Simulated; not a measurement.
Input and command of a calculation (plane waves; scalar-relativistic PAW potentials unless the input names others):

```yaml
crystal:
  lattice:
    - [3.2770014, 0.0, 0.0]
    - [-1.6385007, 2.8379664606, 0.0]
    - [0.0, 0.0, 12.733901963]
  atoms:
    - { symbol: Mo, position: [0.7195214139, 0.4390428278, 0.2264780558] }
    - { symbol: Mo, position: [0.3333333333, 0.6666666667, 0.7499627869] }
    - { symbol: Se, position: [0.3333333333, 0.6666666667, 0.3815038453] }
    - { symbol: Se, position: [0.6666666667, 0.3333333333, 0.8814286561] }
    - { symbol: Se, position: [0.3333333333, 0.6666666667, 0.1185713439] }
    - { symbol: Se, position: [0.6666666667, 0.3333333333, 0.6184961547] }
basis:
  ecutwfc: "300 eV"
kpoints:
  mp_grid: { grid: [12, 12, 2] }
hamiltonian:
  xc: pbe
  dispersion: d3bj
scf:
  occupations: { method: cold, width: 0.025 }
output:
  forces: true
  eigenvalues: true
  stress: true
```

```bash
dft run input.yaml --threads 2 --pin off --max-ram 5120MiB --backend cpu --events-out ev --progress --plain --runs-dir out
```

Abridged log:
```
Warning: basis.ecutwfc = 300 eV is below the records' recommended 420 eV, and the density's cutoff is lower with it unless basis.ecutrho_ratio is high enough to keep the records' density cutoff: compare with a run at a higher cutoff
Pseudopotentials: kind: paw
Pseudopotential: Mo, paw, valence charge 14, recommended cutoff 420 eV (normal)
Pseudopotential: Se, paw, valence charge 16, recommended cutoff 420 eV (normal)
Functional definition: PBE
Crystal: 6 atoms, lattice volume = 118.426 Å³
Basis set: ecut = 300 eV, 1403 PW (Γ), exchange–correlation on 40×40×144 points (8 copies of the dense FFT grid, shifted against one another)
Bands: 56, of which v1, the nominal top of the filled ones, is band 46 counted from 1 (45 counted from 0)
Symmetry: 2 space group operations
Space group: Cm (ITA 8), of the structure as read, at distance tolerance 4.9e-5 Å
k-points: 86 of 288 (time reversal used)
Initial density: superposition of atomic densities (neutral atoms: chi_scale 0, normalization atom), corrected by the library's trained network
Initial wavefunctions: pseudopotential atomic-orbital guess
Functional: x = pbe(κ = 0.804, μ = 0.21951497), c = pbe(β = 0.06672455)
SCF iter   1: F=—  HF=-31792.981443 eV  |F-HF|=—  |Δ(HF+E_count)|=         —  Δρ=6.30e-3  dr2=4.43e-2  ethr=1.77e-3  ⟨swp⟩=6.2  Hψ=16477  notcnv=0  defer=10
SCF iter   2: F=—  HF=-31792.989705 eV  |F-HF|=—  |Δ(HF+E_count)|=   8.26e-3  S|Δr|=    0.00e0  Δρ=3.29e-3  dr2=3.04e-2  ethr=4.81e-5  ⟨swp⟩=2.3  Hψ=10094  notcnv=0  defer=182
SCF iter   3: F=—  HF=-31792.984001 eV  |F-HF|=—  |Δ(HF+E_count)|=   5.70e-3  S|Δr|=    0.00e0  Δρ=2.04e-3  dr2=1.58e-2  ethr=3.30e-5  ⟨swp⟩=2.0  Hψ=8667  notcnv=0  defer=96
automatic band count: iteration 3 solves 55 bands in place of 56: the levels show a gap, and the empty bands left out lie too high to hold charge; the band table lists the bands solved (type scf.n_extra_bands for more)
SCF iter   4: F=—  HF=-31792.982559 eV  |F-HF|=—  |Δ(HF+E_count)|=   1.44e-3  S|Δr|=    0.00e0  Δρ=5.46e-4  dr2=1.83e-3  ethr=1.72e-5  ⟨swp⟩=4.0  Hψ=8456  notcnv=0  defer=182
automatic band count: iteration 4 solves 56 bands in place of 55: the levels no longer show a gap clear of their residuals, so the SCF keeps every band
SCF iter   5: F=—  HF=-31792.982359 eV  |F-HF|=—  |Δ(HF+E_count)|=   2.00e-4  S|Δr|=    0.00e0  Δρ=2.92e-4  dr2=6.14e-4  ethr=1.99e-6  ⟨swp⟩=1.0  Hψ=5590  notcnv=0  defer=182
SCF iter   6: F=—  HF=-31792.982297 eV  |F-HF|=—  |Δ(HF+E_count)|=   6.19e-5  S|Δr|=    0.00e0  Δρ=1.43e-4  dr2=1.49e-4  ethr=6.68e-7  ⟨swp⟩=1.9  Hψ=4774  notcnv=0  defer=182
SCF iter   7: F=—  HF=-31792.982276 eV  |F-HF|=—  |Δ(HF+E_count)|=   2.16e-5  S|Δr|=    0.00e0  Δρ=6.37e-5  dr2=1.57e-5  ethr=1.62e-7  ⟨swp⟩=2.0  Hψ=4867  notcnv=0  defer=182
SCF iter   8: F=—  HF=-31792.982218 eV  |F-HF|=—  |Δ(HF+E_count)|=   5.77e-5  S|Δr|=    0.00e0  Δρ=2.38e-5  dr2=6.23e-7  ethr=1.70e-8  ⟨swp⟩=2.0  Hψ=5480  notcnv=0  defer=182
SCF iter   9: F=-31792.982218 eV  HF=-31792.982218 eV  |F-HF|=4.94e-8  |Δ(HF+E_count)|=   1.68e-7  S|Δr|=    0.00e0  Δρ=5.69e-6  dr2=7.47e-8  ethr=1.09e-10  ⟨swp⟩=8.9  Hψ=20009  notcnv=0
SCF 1 converged in 9 iterations: F = -31792.982218 eV  dr2 = 7.47e-8
SCF converged after 9 iterations
Stability not checked: this state was not tested for a lower state beside it, because cold or Methfessel-Paxton smearing, or corrected tetrahedra, fill the levels in a way that the test cannot read (fill_not_monotonic; see scf.lower_state_search)
Free energy (F): -31792.982218 eV
Harris-Foulkes:  -31792.982218 eV  (|F-HF|=4.94e-8)
Internal energy: -31792.982135 eV  (E = F + TS)
E sigma→0 (E₀):  -31792.982190 eV
Entropy (-TS):   -0.000083 eV (-0.014 meV/atom)
Fermi energy:    13.310149 eV
  E_disp       = -2.878110  (pairwise vdW)
--- Forces (eV/Å), atoms counted from 1 ---
  atom   1  Mo     0.00000000    -4.73890866     7.92555935
  atom   2  Mo     0.00000000     0.01319843    -0.01010334
  atom   3  Se     0.00000000     1.14667142    -1.77378586
  atom   4  Se     0.00000000     0.01195467     0.03259217
  atom   5  Se     0.00000000     3.55279113    -6.13300095
  atom   6  Se     0.00000000     0.01428807    -0.04135871
--- Stress (GPa, compression-positive) ---
       10.684654       0.000000       0.000000
        0.000000      -0.090632      -3.433873
        0.000000      -3.433873       6.307203
  P = ⅓ Tr σ = 5.6337 GPa (56.337 kbar)
```

Apart from outputs and empty bands, the input differs from a reference run on usual settings in scf.occupations.method: "gaussian" → "cold"; scf.occupations.width: 0.05 → 0.025; basis.ecutwfc: 420 → "300 eV". The reference, at the same geometry (not necessarily relaxed), gave pressure 5.52 GPa, largest force 9.209 eV/Å, no gap on the mesh. This run converged in 9 SCF iterations (reference: 8) with an energy at zero smearing 38.32 meV/atom above the reference's, pressure 5.63 GPa, largest force 9.234 eV/Å, no gap on the mesh. Its cutoff is looser than usual, and the result moved.

The run took 19 s on 2 threads of Intel(R) Xeon(R) Processor @ 2.70GHz, on a shared host, peak memory 0.54 GiB.